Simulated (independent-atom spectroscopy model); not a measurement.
## CsMgI₃: microprobe k-ratios

Material: CsMgI₃, density 4.26 g/cm³ (from a DFT-relaxed cell). k-ratios are calculated against notional pure-element standards by Monte Carlo with 8000 tracks; absorption is included, secondary fluorescence is not, and H to Be give no line.

Beam 20 keV at normal incidence, take-off angle 52.5°.

```
 line  mass share (%)  k-ratio  k / mass fraction  escaping fraction  mean depth (nm)
Cs Lα            24.7    0.242               0.98               0.91              600
Mg Kα             4.5   0.0168               0.37               0.24              700
 I Lα            70.8    0.693               0.98               0.88              610
```

Run: 0.93 s of CPU time on 1 thread of Intel(R) Xeon(R) Processor @ 2.60GHz (shared host), peak memory 0.87 GiB. The time includes the standards where they had not yet been cached.
